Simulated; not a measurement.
A plane-wave DFT run (scalar-relativistic PAW potentials unless the input names others): input and command.

```yaml
crystal:
  lattice:
    - [3.9832742417, 1.0e-10, -3.66177e-05]
    - [1.0e-10, 5.6332004555, 3.23054e-05]
    - [1.9916186322, -2.8165886939, 2.0058841516]
  atoms:
    - { symbol: Ga, position: [3.148e-07, 0.0005090965, -9.625e-07] }
    - { symbol: As, position: [0.4999996852, 0.7494909035, 9.625e-07] }
basis:
  ecutwfc: 420
kpoints:
  mp_grid: { grid: [9, 6, 17] }
hamiltonian:
  xc: pbesol
  dispersion: d4
scf:
  occupations: { method: gaussian, width: 0.02 }
output:
  forces: true
  eigenvalues: true
  stress: true
accuracy: medium
```

```bash
dft run input.yaml --threads 2 --pin off --max-ram 5120MiB --backend cpu --events-out ev --progress --plain --runs-dir out
```

Abridged log:
```
Warning: 3 symmetry operations that the atoms keep within the bar at which the run's group was sought (crystal.symmetry.tolerance 1.0e-5, or twice it) were not taken beside the 1 unitary ones that the detection took (of a slab, those that keep its plane). ...
Basis set: ecut = 420 eV, 893 PW (Γ), exchange–correlation on 54×80×54 points (8 copies of the dense FFT grid, shifted against one another)
Bands: 18, of which v1, the nominal top of the filled ones, is band 14 counted from 1 (13 counted from 0)
Symmetry: 1 space group operations
k-points: 460 of 918 (time reversal used)
SCF iter   1: F=—  HF=-8557.344297 eV  |F-HF|=—  |Δ(HF+E_count)|=         —  Δρ=3.40e-3  dr2=8.24e-3  ethr=1.77e-3  ⟨swp⟩=6.0  Hψ=38778  notcnv=0
SCF iter   2: F=—  HF=-8557.341204 eV  |F-HF|=—  |Δ(HF+E_count)|=   3.09e-3  Δρ=1.18e-3  dr2=5.71e-4  ethr=2.94e-5  ⟨swp⟩=2.1  Hψ=15891  notcnv=0
SCF iter   3: F=—  HF=-8557.341243 eV  |F-HF|=—  |Δ(HF+E_count)|=   3.92e-5  Δρ=4.39e-4  dr2=8.84e-5  ethr=2.04e-6  ⟨swp⟩=2.0  Hψ=13804  notcnv=0
SCF iter   4: F=—  HF=-8557.341246 eV  |F-HF|=—  |Δ(HF+E_count)|=   2.70e-6  Δρ=2.15e-4  dr2=1.27e-5  ethr=3.16e-7  ⟨swp⟩=2.0  Hψ=12420  notcnv=0
SCF iter   5: F=—  HF=-8557.341251 eV  |F-HF|=—  |Δ(HF+E_count)|=   5.57e-6  Δρ=3.70e-5  dr2=3.48e-7  ethr=4.52e-8  ⟨swp⟩=2.0  Hψ=12420  notcnv=0
SCF iter   6: F=-8557.341252 eV  HF=-8557.341252 eV  |F-HF|=4.95e-10  |Δ(HF+E_count)|=   3.30e-7  Δρ=3.64e-6  dr2=3.98e-9  ethr=3.57e-10  ⟨swp⟩=5.0  Hψ=36317  notcnv=0
SCF 1 converged in 6 iterations: F = -8557.341252 eV  dr2 = 3.98e-9
SCF converged after 6 iterations
Free energy (F): -8557.341252 eV
Harris-Foulkes:  -8557.341252 eV  (|F-HF|=4.95e-10)
Internal energy: -8557.341252 eV  (E = F + TS)
E sigma→0 (E₀):  -8557.341252 eV
Fermi energy:    8.345462 eV
  E_disp       = -0.482606  (pairwise vdW)
--- Forces (eV/Å), atoms counted from 1 ---
  atom   1  Ga     0.00000048    -0.00036448     0.00001019
  atom   2  As    -0.00000043     0.00036425    -0.00001016
--- Stress (GPa, compression-positive) ---
       -0.790134       0.000260      -0.000010
        0.000260      -0.994423       0.000067
       -0.000010       0.000067      -1.591725
  P = ⅓ Tr σ = -1.1254 GPa (-11.254 kbar)
```

Apart from outputs, empty bands and the relaxation, which only the reference makes, the input differs from a reference run on usual settings in accuracy: not typed → "medium"; hamiltonian.dispersion: not typed → "d4". The reference, at the same geometry, ended its own course with pressure 0.47 GPa, largest force 0.000 eV/Å, gap on the mesh 0.45 eV. This run converged in 6 SCF iterations with an energy at zero smearing 241 meV/atom below the reference's (the Hamiltonian itself differs), pressure -1.13 GPa, largest force 0.000 eV/Å, gap on the mesh 0.45 eV.

The run took 8.6 s on 2 threads of Intel(R) Xeon(R) 6975P-C (Granite Rapids), with other jobs on the host, peak memory 0.7 GiB.